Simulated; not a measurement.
Crystal: PdPt.

```
Pt Pd
1.0
     1.38340    0.79871    4.56037
    -1.38340    0.79871    4.56037
     0.00000   -1.59741    4.56037
Pt Pd
1 1
Direct
  0.50000 0.50000 0.50000
  0.00000 0.00000 0.00000
```

The cell comes from a database or a generator and needn't be the stable form of this composition.

* Program: an electronic-structure code
* Task: relaxation of cell and atoms
* Functional: PBEsol
* Dispersion: D3(BJ)
* Potentials or basis: built-in PAW
* Cutoff: 420 eV (not typed: the program's choice for these potentials)
* k mesh: 11 × 11 × 11
* Occupations: fermi-dirac, width 0.05 eV
* Spin: no spin polarisation

At the start: volume 15.12 Å³/atom.

**Question.** Where does the relaxation end?

**Answer.** It ends after 6 steps and the volume is 14.30 Å³/atom (-5.4 %); space group R-3m (No. 166, to 0.05 Å).

Step by step:
```csv
step,energy change (eV),largest force (eV/Å),volume (Å³)
1,0.0000,0.0000,30.23
2,-0.0701,0.0000,28.85
3,-0.0721,0.0000,28.57
4,-0.0721,0.0000,28.60
5,-0.0722,0.0000,28.60
6,-0.0715,0.0000,28.60
```

Final structure:
```cif
data_structure
_symmetry_space_group_name_H-M 'P 1'
_symmetry_Int_Tables_number 1
_cell_length_a 4.7148
_cell_length_b 4.7148
_cell_length_c 4.7148
_cell_angle_alpha 33.609
_cell_angle_beta 33.609
_cell_angle_gamma 33.609
_cell_volume 28.60
loop_
_atom_site_label
_atom_site_type_symbol
_atom_site_fract_x
_atom_site_fract_y
_atom_site_fract_z
_atom_site_occupancy
Pt1 Pt 0.50000 0.50000 0.50000 1
Pd1 Pd 0.00000 0.00000 0.00000 1
```

Caveat: the plane-wave basis is chosen anew once the cell has moved, so the energies of steps on either side of that aren't comparable; pairwise dispersion overbinds metals, which lowers pressure and volume; the PAW data sets come from PBE, with cores solved anew for the run's functional, which leaves a small shift of forces and pressure.

The PBEsol+D3(BJ) cell relaxation behind this (2 atoms in its input) took 19 s of wall time on 2 threads of Arm Neoverse V1, with a peak memory of 0.39 GiB. The command was `dft run input.yaml --threads 2 --pin off --max-ram 5632MiB --backend cpu --events-out ev --progress --plain --runs-dir out`. The host was shared with other jobs. The program was a development build.
